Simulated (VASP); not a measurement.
YHg:

```
Y Hg
1.0
     3.68000    0.00000    0.00000
     0.00000    3.68000    0.00000
     0.00000    0.00000    3.68000
Y Hg
1 1
Direct
  0.50000 0.50000 0.50000
  0.00000 0.00000 0.00000
```

```yaml
Program: VASP 6.6.1
Task: relaxation of cell and atoms
Functional: PBE
Potentials_or_basis: VASP PAW PBE potentials, release 64 (Y_sv, Hg)
Cutoff: 600 eV
k_mesh: 12 × 12 × 12
Occupations: gaussian, width 0.1 eV
Spin: no spin polarisation
```

At the start: pressure 2.7 GPa; volume 24.92 Å³/atom.

**Question.** How do energy, volume and symmetry change on relaxing?

**Answer.** Over 3 steps the energy falls by 8.0 meV/atom and the volume is 25.89 Å³/atom (+3.9 %); space group Pm-3m (No. 221, to 0.05 Å).

The path:
```csv
step,energy change (eV),largest force (eV/Å),pressure (GPa),volume (Å³)
1,0.0000,0.0000,2.75,49.84
2,-0.0105,0.0000,-1.43,52.98
3,-0.0160,0.0000,0.01,51.77
```

Final structure:
```yaml
crystal:
  lattice:
    - [3.72711, 0.00000, 0.00000]
    - [0.00000, 3.72711, 0.00000]
    - [0.00000, 0.00000, 3.72711]
  atoms:
    - { symbol: Y, position: [0.50000, 0.50000, 0.50000] }
    - { symbol: Hg, position: [0.00000, 0.00000, 0.00000] }
```

Time and hardware: the PBE cell relaxation behind this (2 atoms in its input) needed 1.8 min on one MPI rank of Intel Xeon 6975P-C (Granite Rapids). Command: `mpirun -np 1 vasp_std > vasp.out`. The host was shared with other jobs, which can slow a run.
